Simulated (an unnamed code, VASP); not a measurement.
Two plane-wave programs on TaS

Contents of INCAR:

```
SYSTEM = TaS
ALGO = Normal
EDIFF = 1E-7
ENCUT = 520
GGA = PE
ISIF = 2
ISMEAR = -1
LASPH = .TRUE.
LCHARG = .FALSE.
LREAL = .FALSE.
LWAVE = .FALSE.
NBANDS = 16
NELM = 100
PREC = Accurate
SIGMA = 0.05
```

File KPOINTS:

```
k-points
0
G
  9 9 8
  0 0 0
```

POSCAR

```
TaS
1.0
    3.2365481386      0.0000000000      0.0000000000
   -1.6182740693      2.8029329087      0.0000000000
    0.0000000000      0.0000000000      3.2876648974
Ta S
1 1
Direct
    0.6666666667      0.3333333333      0.0000000000
    0.0000000000      0.0000000000      0.5000000000
```

File input.yaml:

```yaml
crystal:
  lattice:
    - [3.2365481386, 0.0, 0.0]
    - [-1.6182740693, 2.8029329087, 0.0]
    - [0.0, 0.0, 3.2876648974]
  atoms:
    - { symbol: Ta, position: [0.6666666667, 0.3333333333, 0.0] }
    - { symbol: S, position: [0.0, 0.0, 0.5] }
hamiltonian:
  xc: pbe
  pseudopotentials: { kind: paw }
kpoints:
  mp_grid: { grid: [9, 9, 8] }
scf:
  occupations: { method: fermi_dirac, width: 0.05 }
output:
  forces: true
  stress: true
  eigenvalues: true
```

Change from the starting cell: volume scaled by 0.96.

Alike in both runs: task single point; functional PBE; k mesh 9 × 9 × 8; occupations fermi-dirac, width 0.05 eV; no spin polarisation.

|  | VASP | unnamed code |
| --- | --- | --- |
| version | VASP 6.6.1 | unnamed code |
| potentials or method | VASP PAW PBE potentials, release 64 (Ta_pv, S) | unnamed-code PAW |
| plane-wave cutoff (eV) | 520 | 420 |
| valence electrons in the cell | 17 | 19 |

VASP gave:

```
gap on the k mesh at the Fermi level (eV)       : none
pressure (GPa)                                  : 8.7
largest component of the traceless stress (GPa) : 1.34
```

What did the unnamed code give for the same quantities?

gap on the k mesh at the Fermi level (eV): none; pressure (GPa): 8.4; largest component of the traceless stress (GPa): 1.24.

A gap of «none» marks a metal or a gap that the smearing closes. The two sets of potentials don't hold the same shells in valence.

The runs have no spin-orbit coupling, so splittings on Ta are missing.

How long it took:

- unnamed code: 1.4 s of wall time on 2 threads of an Arm Neoverse V1, started by `dft run input.yaml --threads 2 --pin off --max-ram 5120MiB --backend cpu --events-out ev --progress --plain --runs-dir out`.

Each run was timed once on a host shared with other jobs, which can slow it. A run may also have computed things that aren't shown. The unnamed code was a development build.
